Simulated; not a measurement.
Cell and atoms are relaxed with the symmetry kept. Start:

```xyz
4
Lattice="1.5218 0.8786 4.9465 -1.5218 0.8786 4.9465 0.0000 -1.7572 4.9465" Properties=species:S:1:pos:R:3 pbc="T T T"
Mg    0.0000    0.0000    0.0000
Zn    0.0000    0.0000    7.4197
O     0.0000    0.0000    3.7531
O     0.0000    0.0000   11.0863
```

Method: DFT PBE, scalar-relativistic, plane waves, PAW.

Plane waves to 420 eV, a k mesh through Γ of 12×12×12 on the computed 4-atom cell and Gaussian smearing (0.02 eV); no spin polarisation.

Problem. What does it relax to?

Solution. The volume drops by 0.04 Å³/atom to 9.89 Å³/atom, and the energy falls by 0.2 meV/atom. Final structure:
```
Mg Zn O
1.0
     1.52084    0.87805    4.93501
    -1.52084    0.87805    4.93501
     0.00000   -1.75611    4.93501
Mg Zn O
1 1 2
Direct
  0.00000 0.00000 0.00000
  0.50000 0.50000 0.50000
  0.25257 0.25257 0.25257
  0.74743 0.74743 0.74743
```

Timing: a run of the PBE cell relaxation behind this (4 atoms in its input) took 14 s of wall time on 4 threads of Arm Neoverse V1, with a peak memory of 0.46 GiB. The host was shared, so the time is rough. The program was a development build.
